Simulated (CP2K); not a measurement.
NbC (Niobocarbide):

```
Nb C
1.0
     3.16013    0.00000    0.00000
     1.58007    2.73675    0.00000
     1.58007    0.91225    2.58024
Nb C
1 1
Direct
  0.00000 0.00000 0.00000
  0.50000 0.50000 0.50000
```

Base run:

```yaml
Program: CP2K 2026.2
Functional: PBE
Potentials_or_basis: POTENTIAL_UZH Nb GTH-PBE-q13, C GTH-PBE-q4; TZVP-MOLOPT-PBE-GTH basis
Density_cutoff: 9184 eV
k_mesh: 10 × 10 × 10
Occupations: fermi-dirac, width 0.05 eV
Spin: no spin polarisation
```

Its results: band gap on the k mesh none (metal or under the smearing width); pressure 5.8 GPa.

Q: The run is repeated on the same cell with these changes: functional from PBE to PBEsol. What comes out?

A: Band gap on the k mesh none (metal or under the smearing width); pressure -0.4 GPa.

PBEsol binds more tightly than PBE, so the same cell stands under less pressure.

Caveats: the basis of atomic orbitals isn't converged, which shifts pressures, moduli and gaps; the potentials were made for another functional, which shifts forces and pressure (some runs).

Wall times with 2 atoms in the input: PBE single point, 72 s; PBEsol single point, 75 s. They ran on one thread of Intel Xeon 6975P-C (Granite Rapids). Launch command: `OMP_NUM_THREADS=1 cp2k.psmp -i nbc_scf.inp -o nbc_scf.out`. Each time covers all that its run computed. The hosts were shared with other jobs, which can slow a run.
